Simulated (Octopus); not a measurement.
Write the native input for Octopus 16.4 that does the following.

- Task: single point
- Functional: PBEsol
- Potentials or basis: pseudodojo_pbesol (PseudoDojo 0.4, PBEsol)
- Grid spacing: 0.119 Å
- k mesh: 7 × 7 × 7
- Occupations: fermi-dirac, width 0.05 eV
- Spin: no spin polarisation
- Eigensolver: chebyshev_filter
- k-point symmetries used: yes
- ConvRelDens: 3e-07
- ExtraStates: 14
- DerivativesOrder: 8

The system is Ti3Sn.

```
CELL_PARAMETERS angstrom
4.15693 0.00000 0.00000
0.00000 4.15693 0.00000
0.00000 0.00000 4.15693
ATOMIC_POSITIONS crystal
Sn 0.00000 0.00000 0.00000
Ti 0.00000 0.50000 0.50000
Ti 0.50000 0.00000 0.50000
Ti 0.50000 0.50000 0.00000
```

Measurements of this composition are mostly on another form, of space group No. 194.

One way to write it, as run:

inp

```
CalculationMode = gs
UnitsOutput = eV_Angstrom
PeriodicDimensions = 3
ExperimentalFeatures = yes
PseudopotentialSet = pseudodojo_pbesol
%LatticeParameters
 1*angstrom | 1*angstrom | 1*angstrom
%
%LatticeVectors
 4.15692889 | 0 | 0
 0 | 4.15692889 | 0
 0 | 0 | 4.15692889
%
%ReducedCoordinates
 "Sn" | 0 | 0 | 0
 "Ti" | 0 | 0.5 | 0.5
 "Ti" | 0.5 | 0 | 0.5
 "Ti" | 0.5 | 0.5 | 0
%
%Spacing
 0.11876940*angstrom | 0.11876940*angstrom | 0.11876940*angstrom
%
DerivativesOrder = 8
%KPointsGrid
 7 | 7 | 7
%
KPointsUseSymmetries = yes
XCFunctional = gga_x_pbe_sol + gga_c_pbe_sol
SmearingFunction = fermi_dirac
Smearing = 0.05*eV
ExtraStates = 14
Eigensolver = chebyshev_filter
ConvRelDens = 3e-7
MaximumIter = 120
```

Potentials or basis: pseudodojo_pbesol (PseudoDojo 0.4, PBEsol).

Launch:

```sh
$ OMP_NUM_THREADS=1 octopus > out.log
```

It gave:

| Quantity | Value |
| --- | --- |
| Band gap on the k mesh | none (metal or under the smearing width) |

Run time: 9.2 min on 1 thread of AMD EPYC 7R43 64-Core Processor (Zen 3), on a shared host, peak memory 1.4 GiB.
